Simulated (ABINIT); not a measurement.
RuRh in ABINIT: the effect of target pressure

The system is RuRh.

```
CELL_PARAMETERS angstrom
2.70942 0.00000 0.00000
-1.35471 2.34642 0.00000
0.00000 0.00000 4.29837
ATOMIC_POSITIONS crystal
Rh 0.66667 0.33333 0.00000
Ru 0.00000 0.00000 0.50000
```

The cell comes from a database or a generator and needn't be the stable form of this composition.

Alike in all runs:

- Program: ABINIT 10.8.3 (patched build)
- Task: relaxation of cell and atoms
- Functional: PBE
- Potentials or basis: JTH PAW PBE v2.0
- Cutoff: 435 eV
- k mesh: 11 × 11 × 6
- Occupations: fermi-dirac, width 0.05 eV
- Spin: no spin polarisation

Each run relaxes the cell or the atoms first.

| target pressure | relaxed volume (Å³/atom) |
| --- | --- |
| 0 GPa | 13.90 |
| 5 GPa | ? |
| 10 GPa | 13.45 |
| 20 GPa | 13.08 |
| 30 GPa | 12.76 |

Q: What does the run with target pressure 5 GPa give?

A: Relaxed volume 13.67 Å³/atom.

Worked out: In Murnaghan's law V^(-B') rises as a straight line in P. The other rows fit best with B' = 5.0, V0 = 13.90 Å³/atom and B0 = 281 GPa, which gives 13.66 Å³/atom at 5 GPa, against the run's 13.67.

Run times: 5 timed runs behind this (PBE cell relaxation; inputs of 2 atoms) took 35 to 92 s of wall time each (median 61 s), on one thread of AMD EPYC 9R45 (Zen 5). Launch command: `abinit run.abi > log 2>&1`. The hosts were shared with other jobs, which can slow a run.
